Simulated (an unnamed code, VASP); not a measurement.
TlBr: VASP beside the unnamed code

```
Tl Br
1.0
     0.00000    3.21205    3.21205
     3.21205    0.00000    3.21205
     3.21205    3.21205    0.00000
Tl Br
1 1
Direct
  0.00000 0.00000 0.00000
  0.50000 0.50000 0.50000
```

The cell comes from a database or a generator and needn't be the stable form of this composition.

Alike in both runs: functional LDA; k mesh 8 × 8 × 8; occupations gaussian, width 0.02 eV; no spin polarisation.

The unnamed code relaxed the structure, and its values are those at the end. VASP's run is a single point on that final structure, the one shown.

```csv
,VASP,unnamed code
version,VASP 6.6.1,unnamed code
potentials or method,"VASP PAW LDA potentials, release 64 (Tl_d, Br)","scalar-relativistic, plane waves, PAW"
plane-wave cutoff (eV),520,420
valence electrons in the cell,20,20
```

The unnamed code gave:

```
gap on the k mesh at the Fermi level (eV) : 1.49
least direct gap on the mesh (eV)         : 1.49
pressure (GPa)                            : 0.0
```

Problem. Which values does VASP return?

Solution. gap on the k mesh at the Fermi level (eV): 1.47; least direct gap on the mesh (eV): 1.47; pressure (GPa): 0.0.

Caveats: spin-orbit coupling is left out, which as a rule narrows the gap of such compounds by several tenths of an eV. LDA gaps usually lie below the measured ones, often by a third to a half. A k mesh can miss the band edges.

Time and hardware:

|  | VASP | unnamed code |
| --- | --- | --- |
| wall time | not given | 4.5 s |
| run on | 1 core | 1 thread |
| processor | Intel Xeon Platinum 8488C (Sapphire Rapids) | Arm Neoverse V1 |
| launch command | `mpirun -np 1 vasp_std > vasp.out` | `dft run input.yaml --threads 1 --pin off --max-ram 2048MiB --backend cpu --events-out ev --progress --plain --runs-dir out` |

Each run was timed once on a shared host, so it is rough. The unnamed code's time covers its whole relaxation, of 2 steps. The unnamed code was a development build.
